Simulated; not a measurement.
YbGe2Pd2: computed DOS

```cif
data_structure
_symmetry_space_group_name_H-M 'I4/mmm'
_symmetry_Int_Tables_number 139
_cell_length_a 4.2841
_cell_length_b 4.2841
_cell_length_c 10.0010
_cell_angle_alpha 90.000
_cell_angle_beta 90.000
_cell_angle_gamma 90.000
_cell_volume 183.55
loop_
_atom_site_label
_atom_site_type_symbol
_atom_site_symmetry_multiplicity
_atom_site_Wyckoff_symbol
_atom_site_fract_x
_atom_site_fract_y
_atom_site_fract_z
_atom_site_occupancy
Yb1 Yb 2 a 0.00000 0.00000 0.00000 1
Ge1 Ge 4 e 0.00000 0.00000 0.37500 1
Pd1 Pd 4 d 0.00000 0.50000 0.25000 1
```

The runs use the primitive cell with vectors (-2.142, 2.142, 5.000), (2.142, -2.142, 5.000), (2.142, 2.142, -5.000) Å, to which the k mesh refers.

It takes space group I4/mmm (No. 139, tetragonal). The conventional cell has a = 4.284 Å, b = 4.284 Å, c = 10.001 Å, α = 90.00°, β = 90.00°, γ = 90.00°. Yb (site symmetry 4/mmm) has 10 Ge at 3.28 to 3.75 Å and 8 Pd at 3.29 Å as nearest neighbours. Ge (site symmetry 4mm) has 4 Pd at 2.48 Å and 1 Ge at 2.50 Å as nearest neighbours. Pd (site symmetry -4m2) has 4 Ge at 2.48 Å as nearest neighbours.

The cell is COD entry 1540945, as deposited and not checked against the literature; nothing was relaxed. Its inner coordinates are ideal values, not refined ones.

Spin polarisation is left out, and whether a magnetic state lies lower isn't shown here. Semilocal functionals without U also describe localised f shells poorly.

No spin–orbit coupling, which matters for the heavy atoms here.

Computed with an electronic-structure code, DFT, PBE, all-electron LAPW, scalar-relativistic.

The runs use a Γ-centred 7×7×9 k mesh, Fermi–Dirac smearing of 0.03 eV, basis error target 1 meV/atom, no spin polarisation; this mesh doesn't keep the crystal's whole symmetry, which leaves small spurious terms.

States per eV and cell, averaged over 0.4 eV, from -5.8 to 3.6 eV, with energies (bin centres) from the Fermi level; empty bins are left out. The partial columns, the largest 5 alone, are projections on Löwdin-orthogonalised atomic shells (those that the program's projection atoms carry: the occupied ones and, for some elements, an empty d or f shell; other empty shells have no column), summed over atoms of an element. Weights on diffuse s and p shells depend on that basis and aren't pure angular character.

```json
{"E (eV)": "-5.7", "total": "1.53", "Pd 4d": "0.72", "Yb 4f": "0.00", "Ge 4p": "0.63", "Yb 5d": "0.07", "Ge 4s": "0.01"}
{"E (eV)": "-5.3", "total": "4.02", "Pd 4d": "1.80", "Yb 4f": "0.00", "Ge 4p": "1.65", "Yb 5d": "0.25", "Ge 4s": "0.03"}
{"E (eV)": "-4.9", "total": "4.38", "Pd 4d": "2.74", "Yb 4f": "0.01", "Ge 4p": "1.31", "Yb 5d": "0.16", "Ge 4s": "0.02"}
{"E (eV)": "-4.5", "total": "4.93", "Pd 4d": "3.55", "Yb 4f": "0.01", "Ge 4p": "1.15", "Yb 5d": "0.16", "Ge 4s": "0.01"}
{"E (eV)": "-4.1", "total": "8.16", "Pd 4d": "6.33", "Yb 4f": "0.01", "Ge 4p": "1.35", "Yb 5d": "0.27", "Ge 4s": "0.06"}
{"E (eV)": "-3.7", "total": "7.54", "Pd 4d": "5.87", "Yb 4f": "0.02", "Ge 4p": "1.11", "Yb 5d": "0.25", "Ge 4s": "0.10"}
{"E (eV)": "-3.3", "total": "8.24", "Pd 4d": "6.98", "Yb 4f": "0.02", "Ge 4p": "0.77", "Yb 5d": "0.27", "Ge 4s": "0.08"}
{"E (eV)": "-2.9", "total": "9.87", "Pd 4d": "8.65", "Yb 4f": "0.03", "Ge 4p": "0.72", "Yb 5d": "0.24", "Ge 4s": "0.10"}
{"E (eV)": "-2.5", "total": "4.41", "Pd 4d": "3.22", "Yb 4f": "0.03", "Ge 4p": "0.85", "Yb 5d": "0.10", "Ge 4s": "0.08"}
{"E (eV)": "-2.1", "total": "1.41", "Pd 4d": "0.79", "Yb 4f": "0.02", "Ge 4p": "0.39", "Yb 5d": "0.07", "Ge 4s": "0.06"}
{"E (eV)": "-1.7", "total": "1.07", "Pd 4d": "0.42", "Yb 4f": "0.02", "Ge 4p": "0.40", "Yb 5d": "0.08", "Ge 4s": "0.07"}
{"E (eV)": "-1.3", "total": "2.76", "Pd 4d": "0.97", "Yb 4f": "0.09", "Ge 4p": "1.01", "Yb 5d": "0.33", "Ge 4s": "0.17"}
{"E (eV)": "-0.9", "total": "2.81", "Pd 4d": "1.05", "Yb 4f": "0.27", "Ge 4p": "0.99", "Yb 5d": "0.27", "Ge 4s": "0.07"}
{"E (eV)": "-0.5", "total": "13.21", "Pd 4d": "1.27", "Yb 4f": "10.01", "Ge 4p": "1.13", "Yb 5d": "0.57", "Ge 4s": "0.07"}
{"E (eV)": "-0.1", "total": "26.40", "Pd 4d": "0.79", "Yb 4f": "23.83", "Ge 4p": "1.02", "Yb 5d": "0.52", "Ge 4s": "0.09"}
{"E (eV)": "0.3", "total": "2.51", "Pd 4d": "0.54", "Yb 4f": "0.38", "Ge 4p": "0.80", "Yb 5d": "0.56", "Ge 4s": "0.09"}
{"E (eV)": "0.7", "total": "1.79", "Pd 4d": "0.35", "Yb 4f": "0.11", "Ge 4p": "0.63", "Yb 5d": "0.45", "Ge 4s": "0.09"}
{"E (eV)": "1.1", "total": "1.57", "Pd 4d": "0.29", "Yb 4f": "0.05", "Ge 4p": "0.59", "Yb 5d": "0.44", "Ge 4s": "0.07"}
{"E (eV)": "1.5", "total": "1.38", "Pd 4d": "0.23", "Yb 4f": "0.03", "Ge 4p": "0.52", "Yb 5d": "0.44", "Ge 4s": "0.06"}
{"E (eV)": "1.9", "total": "0.95", "Pd 4d": "0.14", "Yb 4f": "0.01", "Ge 4p": "0.36", "Yb 5d": "0.32", "Ge 4s": "0.04"}
{"E (eV)": "2.3", "total": "0.99", "Pd 4d": "0.13", "Yb 4f": "0.01", "Ge 4p": "0.34", "Yb 5d": "0.31", "Ge 4s": "0.08"}
{"E (eV)": "2.7", "total": "2.63", "Pd 4d": "0.24", "Yb 4f": "0.01", "Ge 4p": "0.62", "Yb 5d": "0.96", "Ge 4s": "0.42"}
{"E (eV)": "3.1", "total": "2.21", "Pd 4d": "0.17", "Yb 4f": "0.01", "Ge 4p": "0.51", "Yb 5d": "0.78", "Ge 4s": "0.33"}
{"E (eV)": "3.5", "total": "2.69", "Pd 4d": "0.15", "Yb 4f": "0.00", "Ge 4p": "0.40", "Yb 5d": "1.07", "Ge 4s": "0.35"}
```

(1) Which of the resolved shells contributes most within 0.3 eV of the Fermi level?

(2) Where is the centre of the filled Pd 4d states between -14 eV and the top of the filled states?

Results:

(1) Yb 4f, with 87 % of all states there; Ge 4p follows with 5 %.

(2) -3.56 eV from the Fermi level.

Run time: the run behind this (5 atoms in its input) took 4.5 min of wall time on 2 threads (processor not recorded). The program was a development build.
